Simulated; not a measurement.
Lattice dynamics at Γ of LaCuSeO (P4/nmm)

Perturbation theory with PBEsol in a plane-wave code on the PBEsol cell, ground state and force constants on a 6×6×4 mesh. Calculated for a static, non-magnetic cell.

Space group P4/nmm (No. 129), tetragonal; a = 4.016 Å, c = 8.638 Å in the conventional setting, 17.41 Å³ an atom. La has 4 O at 2.36 Å; Cu has 4 Se at 2.48 Å; Se has 4 Cu at 2.48 Å; O has 4 La at 2.36 Å.

```cif
data_structure
_symmetry_space_group_name_H-M 'P 1'
_symmetry_Int_Tables_number 1
_cell_length_a 4.0160
_cell_length_b 4.0160
_cell_length_c 8.6377
_cell_angle_alpha 90.000
_cell_angle_beta 90.000
_cell_angle_gamma 90.000
_cell_volume 139.31
loop_
_atom_site_label
_atom_site_type_symbol
_atom_site_fract_x
_atom_site_fract_y
_atom_site_fract_z
_atom_site_occupancy
La1 La 0.50000 0.00000 0.14275 1
La2 La 0.00000 0.50000 0.85725 1
Cu1 Cu 0.50000 0.50000 0.50000 1
Cu2 Cu 0.00000 0.00000 0.50000 1
Se1 Se 0.50000 0.00000 0.66861 1
Se2 Se 0.00000 0.50000 0.33139 1
O1 O 0.50000 0.50000 0.00000 1
O2 O 0.00000 0.00000 0.00000 1
```

Optical modes without the longitudinal term:
```csv
ω (cm⁻¹),degeneracy,"IR intensity, summed over the level ((D/Å)²/amu)"
51,2,0.00
69,2,1.11
89,1,2.33
109,1,0.00
121,2,0.00
129,2,12.22
151,1,3.81
170,2,0.00
172,1,0.00
201,1,0.00
305,1,0.00
310,2,68.82
436,1,43.76
438,2,0.00
```

The zone-centre optical frequencies run from 51 to 438 cm⁻¹, none imaginary (the rest of the zone wasn't tested). With the long-range field the highest mode reaches 534 cm⁻¹. By the program's warning the force constants, and with them frequencies and ε⁰, aren't converged on this mesh. Of the real levels 6 are infrared active, the strongest at 310 cm⁻¹.

The electronic dielectric tensor ε∞ is 8.81 along x and y, 7.36 along z. With the ions relaxed, ε⁰ is 21.7 along x and y, 18.0 along z. Born charges, averaged over directions: La +4.80, Cu +0.79, Se -2.23, O -3.37 e.

For comparison, on the r2SCAN cell the mean ε∞ is 8.10 with PBE (ground state on 6×6×4; least gap 1.50 eV).

Spin-orbit coupling is left out.

Time and hardware: 6 timed runs behind this took 11 s to 5.4 min of wall time each (median 60 s), on 4 threads of Arm Neoverse V1. For example: PBE band structure (8 atoms), 11 s; PBE relaxation (8 atoms), 37 s; PBEsol relaxation (8 atoms), 49 s; r2SCAN relaxation (8 atoms), 70 s; PBEsol phonon run, 5.4 min. Launch command: `dft run input.yaml --threads 4 --pin off --max-ram 7372MiB --backend cpu --events-out ev --progress --plain --runs-dir out`. Each time covers all that its run computed. The hosts were shared, and the program was a development build.
